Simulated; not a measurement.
# YbAs (Fm-3m): further runs, part 2 of 2

## Step 4: Single point, PBEsol, collinear spin, ferromagnetic start, 22.66 Å³/atom (volume scaled by 0.98)

The input, input.yaml:

```yaml
crystal:
  lattice:
    - [0.0, 2.8298786185, 2.8298786185]
    - [2.8298786185, 0.0, 2.8298786185]
    - [2.8298786185, 2.8298786185, 0.0]
  atoms:
    - { symbol: Yb, position: [0.0, 0.0, 0.0], spin: 1.0 }
    - { symbol: As, position: [0.5, 0.5, 0.5] }
hamiltonian:
  xc: pbesol
  pseudopotentials: { kind: paw }
magnetization:
  spin_polarized: true
kpoints:
  mp_grid: { grid: [8, 8, 8] }
scf:
  occupations: { method: fermi_dirac, width: 0.05 }
output:
  forces: true
  stress: true
  eigenvalues: true
```

The run is started by

```
$ dft run input.yaml --threads 2 --pin off --max-ram 5120MiB --backend cpu --events-out ev --progress --plain --runs-dir out
```

Run time: 1.6 s. Hardware: 2 threads of AMD EPYC 9B45 (Zen 5), shared host; peak memory 0.46 GiB.

Results (log left out):

| Property | Result |
| --- | --- |
| Free energy | -18491.8953 eV |
| Pressure | 1.3 GPa |
| Band gap on the k mesh | none (metal or under the smearing width) |
| Net moment | 0.00 μB per cell |
| Absolute moment | 0.00 μB per cell |

Caveat: spin-orbit coupling is left out, which moves the levels of the heavy elements; without U or exact exchange the f levels are misplaced, which can close gaps and shift moments and volumes; the PAW data sets come from PBE, with cores solved anew for the run's functional, which leaves a small shift of forces and pressure; the starting moments weren't kept.

## Step 5: Single point, PBEsol, collinear spin, ferromagnetic start, 23.12 Å³/atom

input.yaml: that of step 4 with these lines changed.

```diff
@@ -2,5 +2,5 @@
   lattice:
-    - [0.0, 2.8298786185, 2.8298786185]
-    - [2.8298786185, 0.0, 2.8298786185]
-    - [2.8298786185, 2.8298786185, 0.0]
+    - [0.0, 2.849, 2.849]
+    - [2.849, 0.0, 2.849]
+    - [2.849, 2.849, 0.0]
   atoms:
@@ -21 +21,5 @@
   eigenvalues: true
+  write_density: true
+  write_potential: true
+  elf: true
+  volumetric_format: npy
```

The run is started by

```
$ dft run input.yaml --threads 2 --pin off --max-ram 5120MiB --backend cpu --events-out ev --progress --plain --runs-dir out
```

Wall time 1.6 s (2 threads of AMD EPYC 9B45 (Zen 5), shared host); peak memory 0.47 GiB.

It converged, with:

```yaml
Free_energy: -18491.8989 eV
Pressure: 0.0 GPa
Band_gap_on_the_k_mesh: none (metal or under the smearing width)
Net_moment: 0.00 μB per cell
Absolute_moment: 0.00 μB per cell
```

Caveat: spin-orbit coupling is left out, which moves the levels of the heavy elements; without U or exact exchange the f levels are misplaced, which can close gaps and shift moments and volumes; the PAW data sets come from PBE, with cores solved anew for the run's functional, which leaves a small shift of forces and pressure; the starting moments weren't kept.

## Step 6: Single point, PBEsol, collinear spin, ferromagnetic start, 23.59 Å³/atom (volume scaled by 1.02)

input.yaml: that of step 5 with these lines changed.

```diff
@@ -2,5 +2,5 @@
   lattice:
-    - [0.0, 2.849, 2.849]
-    - [2.849, 0.0, 2.849]
-    - [2.849, 2.849, 0.0]
+    - [0.0, 2.8678680995, 2.8678680995]
+    - [2.8678680995, 0.0, 2.8678680995]
+    - [2.8678680995, 2.8678680995, 0.0]
   atoms:
@@ -21,5 +21 @@
   eigenvalues: true
-  write_density: true
-  write_potential: true
-  elf: true
-  volumetric_format: npy
```

Potentials or basis: built-in PAW.

The run is started by

```
$ dft run input.yaml --threads 2 --pin off --max-ram 5120MiB --backend cpu --events-out ev --progress --plain --runs-dir out
```

Run time: 1.5 s. Hardware: 2 threads of AMD EPYC 9B45 (Zen 5), shared host; peak memory 0.47 GiB.

The run converged. Its results:

| Item | Value |
| --- | --- |
| Free energy | -18491.8950 eV |
| Pressure | -1.3 GPa |
| Band gap on the k mesh | none (metal or under the smearing width) |
| Net moment | 0.00 μB per cell |
| Absolute moment | 0.00 μB per cell |

Caveat: spin-orbit coupling is left out, which moves the levels of the heavy elements; without U or exact exchange the f levels are misplaced, which can close gaps and shift moments and volumes; the PAW data sets come from PBE, with cores solved anew for the run's functional, which leaves a small shift of forces and pressure; the starting moments weren't kept.

## Step 7: Single point, PBEsol, collinear spin, ferromagnetic start, 24.05 Å³/atom (volume scaled by 1.04)

input.yaml: that of step 6 with these lines changed.

```diff
@@ -2,5 +2,5 @@
   lattice:
-    - [0.0, 2.8678680995, 2.8678680995]
-    - [2.8678680995, 0.0, 2.8678680995]
-    - [2.8678680995, 2.8678680995, 0.0]
+    - [0.0, 2.8864911415, 2.8864911415]
+    - [2.8864911415, 0.0, 2.8864911415]
+    - [2.8864911415, 2.8864911415, 0.0]
   atoms:
@@ -21 +21,5 @@
   eigenvalues: true
+  write_density: true
+  write_potential: true
+  elf: true
+  volumetric_format: npy
```

The run is started by

```
$ dft run input.yaml --threads 2 --pin off --max-ram 5120MiB --backend cpu --events-out ev --progress --plain --runs-dir out
```

It took 1.6 s on 2 threads of AMD EPYC 9B45 (Zen 5), shared host; peak memory 0.45 GiB.

The run converged. Its results:

```yaml
Free_energy: -18491.8843 eV
Pressure: -2.4 GPa
Band_gap_on_the_k_mesh: none (metal or under the smearing width)
Net_moment: 0.00 μB per cell
Absolute_moment: 0.00 μB per cell
```

Caveat: spin-orbit coupling is left out, which moves the levels of the heavy elements; without U or exact exchange the f levels are misplaced, which can close gaps and shift moments and volumes; the PAW data sets come from PBE, with cores solved anew for the run's functional, which leaves a small shift of forces and pressure; the starting moments weren't kept.

## Step 8: Single point, PBEsol, collinear spin, ferromagnetic start, 24.51 Å³/atom (volume scaled by 1.06)

The input, input.yaml:

```yaml
crystal:
  lattice:
    - [0.0, 2.9048769311, 2.9048769311]
    - [2.9048769311, 0.0, 2.9048769311]
    - [2.9048769311, 2.9048769311, 0.0]
  atoms:
    - { symbol: Yb, position: [0.0, 0.0, 0.0], spin: 1.0 }
    - { symbol: As, position: [0.5, 0.5, 0.5] }
hamiltonian:
  xc: pbesol
  pseudopotentials: { kind: paw }
magnetization:
  spin_polarized: true
kpoints:
  mp_grid: { grid: [8, 8, 8] }
scf:
  occupations: { method: fermi_dirac, width: 0.05 }
output:
  forces: true
  stress: true
  eigenvalues: true
```

The run is started by

```
$ dft run input.yaml --threads 2 --pin off --max-ram 5120MiB --backend cpu --events-out ev --progress --plain --runs-dir out
```

It took 1.6 s on 2 threads of AMD EPYC 9B45 (Zen 5), shared host; peak memory 0.44 GiB.

Results (log left out):

```yaml
Free_energy: -18491.8676 eV
Pressure: -3.4 GPa
Band_gap_on_the_k_mesh: none (metal or under the smearing width)
Net_moment: 0.00 μB per cell
Absolute_moment: 0.00 μB per cell
```

Caveat: spin-orbit coupling is left out, which moves the levels of the heavy elements; without U or exact exchange the f levels are misplaced, which can close gaps and shift moments and volumes; the PAW data sets come from PBE, with cores solved anew for the run's functional, which leaves a small shift of forces and pressure; the starting moments weren't kept.

## Step 9: Equation of state, PBEsol, collinear spin, ferromagnetic start

Potentials or basis: built-in PAW.

This step only gathers the single runs of the series.

Results:

* Equilibrium volume: 23.11 Å³/atom
* Bulk modulus: 65 GPa
* Pressure derivative of the bulk modulus: 4.1

Energy against volume, from the lowest point:
```
volume (Å³/atom)  energy (meV/atom)
          21.737              18.36
          22.200               7.78
          22.662               1.80
          23.125               0.00
          23.587               1.95
          24.050               7.28
          24.512              15.67
```

Caveat: spin-orbit coupling is left out, which moves the levels of the heavy elements; without U or exact exchange the f levels are misplaced, which can close gaps and shift moments and volumes. The state reached can hang on the start; a lower one may exist.
